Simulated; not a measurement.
KCaCl3, one structure, two calculations

Cell: a Materials Project structure (computed, not necessarily an observed phase).

```
K Ca Cl
1.0
     7.59170    0.00000    0.00000
     0.00000   10.45793    0.00000
     0.00000    0.00000    7.20899
K Ca Cl
4 4 12
Direct
  0.42972 0.25000 0.02414
  0.57028 0.75000 0.97586
  0.07028 0.75000 0.52414
  0.92972 0.25000 0.47586
  0.00000 0.00000 0.00000
  0.50000 0.00000 0.50000
  0.00000 0.50000 0.00000
  0.50000 0.50000 0.50000
  0.19956 0.05367 0.30563
  0.80044 0.94633 0.69437
  0.30044 0.94633 0.80563
  0.80044 0.55367 0.69437
  0.69956 0.05367 0.19437
  0.19956 0.44633 0.30563
  0.69956 0.44633 0.19437
  0.30044 0.55367 0.80563
  0.53016 0.25000 0.60300
  0.46984 0.75000 0.39700
  0.96984 0.75000 0.10300
  0.03016 0.25000 0.89700
```

Sites (sets of like atoms) are named by element and the number of their first atom in this list.

First run. All values are calculated (DFT, PBE, plane waves and PAW, scalar-relativistic, 420 eV cutoff, Γ-centred 4×3×4 k-points, Fermi–Dirac smearing 0.02 eV), not measured.

| site | atom | V_zz (10²¹ V/m²) | η |
| --- | --- | --- | --- |
| K | 1 | -0.71 | 0.39 |
| Ca | 5 | -0.20 | 0.67 |
| Cl9 | 9 | 4.04 | 0.11 |
| Cl17 | 17 | 4.12 | 0.39 |

Second run. The same atoms and settings, except that the gradients are read without the response of the frozen cores to their surroundings (frozen_core: stored), which the first run includes.

(1) What does the second run give?

Results:

(1) 

| site | atom | V_zz | η | change of V_zz |
| --- | --- | --- | --- | --- |
| K | 1 | -0.70 | 0.39 | +0.01 |
| Ca | 5 | -0.20 | 0.66 | 0.00 |
| Cl9 | 9 | 3.95 | 0.12 | -0.09 |
| Cl17 | 17 | 4.03 | 0.39 | -0.09 |

The largest change of V_zz is on Cl17, from 4.12 to 4.03. In per cent, |V_zz| changes by -2 on K, -2 on Cl (all sites that start above 0.5).

Timing: of two timed runs behind this (inputs of 20 atoms), the shorter took 96 s of wall time and the longer 1.7 min, on one thread of Arm Neoverse V2. Launch command: `dft run input.yaml --threads 1 --pin off --max-ram 2560MiB --backend cpu --events-out ev --progress --plain --runs-dir out`. The hosts were shared with other jobs. The program was a development build.
